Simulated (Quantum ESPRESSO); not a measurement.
**ScS under changes of volume**

One of the cells (17.233 Å³/atom); the others are scaled copies at fixed shape and fractional positions:

```
Sc S
1.0
     0.00000    2.58300    2.58300
     2.58300    0.00000    2.58300
     2.58300    2.58300    0.00000
Sc S
1 1
Direct
  0.50000 0.50000 0.50000
  0.00000 0.00000 0.00000
```

- Program: Quantum ESPRESSO 7.5
- Functional: PBEsol
- Potentials or basis: PseudoDojo 0.4.1 SR PBEsol standard
- Cutoff: 1061 eV
- Density cutoff: 4245 eV
- k mesh: 9 × 9 × 9
- Occupations: fermi-dirac, width 0.05 eV
- Spin: no spin polarisation

| volume (Å³/atom) | energy over the lowest point (meV/atom) | pressure (GPa) |
| --- | --- | --- |
| 16.199 | 14.75 | 6.1 |
| 16.544 | 4.59 | 3.4 |
| 16.889 | 0.00 | 0.9 |
| 17.233 | 0.43 | -1.3 |
| 17.578 | 5.37 | -3.3 |
| 17.923 | 14.36 | -5.1 |
| 18.267 | ? | ? |

Q: What does the run at 18.267 Å³/atom give?

A: Energy over the lowest point 26.99 meV/atom; pressure -6.7 GPa.

Worked out: A Birch-Murnaghan fit of order 3 (a polynomial in V^(-2/3)) to the other rows has its minimum at 17.03 Å³/atom with B0 = V·E''(V) = 110 GPa and B' = 4.2. It gives 26.97 meV/atom at 18.267 Å³/atom, against the run's 26.99, and -dE/dV = -6.7 GPa, against -6.7.

Energies are extrapolated to zero smearing.

Timing: 7 timed runs behind this (PBEsol single point; inputs of 2 atoms) needed 18 to 23 s of wall time each (median 23 s), on one thread of Arm Neoverse V1. Launch command: `OMP_NUM_THREADS=1 pw.x -in pw.in > pw.out`. The hosts were shared with other jobs, which can slow a run.
